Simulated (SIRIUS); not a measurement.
BeSe under changes of volume

One of the cells (16.290 Å³/atom); the others are scaled copies at fixed shape and fractional positions:

```
Se Be
1.0
     0.00000    2.53500    2.53500
     2.53500    0.00000    2.53500
     2.53500    2.53500    0.00000
Se Be
1 1
Direct
  0.75000 0.75000 0.75000
  0.00000 0.00000 0.00000
```

- Program: SIRIUS 7.12.0
- Functional: PBEsol
- Potentials or basis: all-electron FP-LAPW
- Cutoff: 193 eV
- Basis: apw+lo standard
- k mesh: 9 × 9 × 9
- Occupations: fermi-dirac, width 0.05 eV
- Spin: no spin polarisation

| volume (Å³/atom) | energy over the lowest point (meV/atom) | gap on the mesh (eV) |
| --- | --- | --- |
| 15.313 | 40.98 | 2.33 |
| 15.639 | ? | ? |
| 15.965 | 12.79 | 2.43 |
| 16.290 | 4.86 | 2.48 |
| 16.616 | 0.76 | 2.52 |
| 16.942 | 0.00 | 2.56 |
| 17.268 | 2.29 | 2.60 |

Task: What does the run at 15.639 Å³/atom give?

Result: Energy over the lowest point 24.54 meV/atom; gap on the mesh 2.38 eV.

Worked out: A Birch-Murnaghan fit of order 3 (a polynomial in V^(-2/3)) to the other rows has its minimum at 16.86 Å³/atom with B0 = V·E''(V) = 81 GPa and B' = 3.5. It gives 24.66 meV/atom at 15.639 Å³/atom, against the run's 24.54. A straight line through the other rows of the gap, of slope 2.24 eV per unit of ln V, gives 2.38 eV, against the run's 2.38.

Energies are extrapolated to zero smearing.

Caveats: an odd mesh through Γ misses points on the zone boundary, where band edges often lie. Spin-orbit coupling on Se is left out.

Timing: 7 timed runs behind this (PBEsol equation of state; inputs of 2 atoms) took 30 to 34 s of wall time each (median 32 s), on one thread of Arm Neoverse V2. The hosts were shared with other jobs.
